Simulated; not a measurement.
Runs of the program on Sn. Symmetry: Fd-3m, No. 227, cubic system. The conventional cell has a = 6.467 Å, b = 6.467 Å, c = 6.467 Å, α = 90.00°, β = 90.00°, γ = 90.00°. Sn (site symmetry -43m) is surrounded by 4 Sn at 2.80 Å. This isn't the form of Sn at room conditions, which is tetragonal (white tin).

```tsv
task	level	cell	cutoff (eV)	pressure (GPa)	relaxed volume (Å³/atom)
band structure	LDA	as given	257	0.2	-
relaxation of cell and atoms	BLYP	relaxed	-	0.0	(a)
band structure	r2SCAN	as given	257	2.2	-
relaxation of cell and atoms	revPBE+D3(BJ)	relaxed	-	0.0	35.20
```

Alike in all rows: potentials or basis all-electron LAPW, scalar-relativistic; no spin polarisation; k mesh 7 × 7 × 7; smearing fermi-dirac 0.05 eV; basis error allowed 0.001 eV/atom.

Q: Estimate the missing entries.

A: (a) 39.62.

Caveats: the volume moved by over 15 % (some runs); the volume moved by +17 % from the deposited cell, more than functionals usually miss (some runs).

Runs at the PBE level aren't shown here.

Time and hardware: 4 timed runs behind this (inputs of 2 atoms) took 13 to 43 s of wall time each, on one thread of Arm Neoverse V1 or Intel Xeon at 2.5 GHz (Skylake/Cascade Lake). The hosts were shared, and the program was a development build.
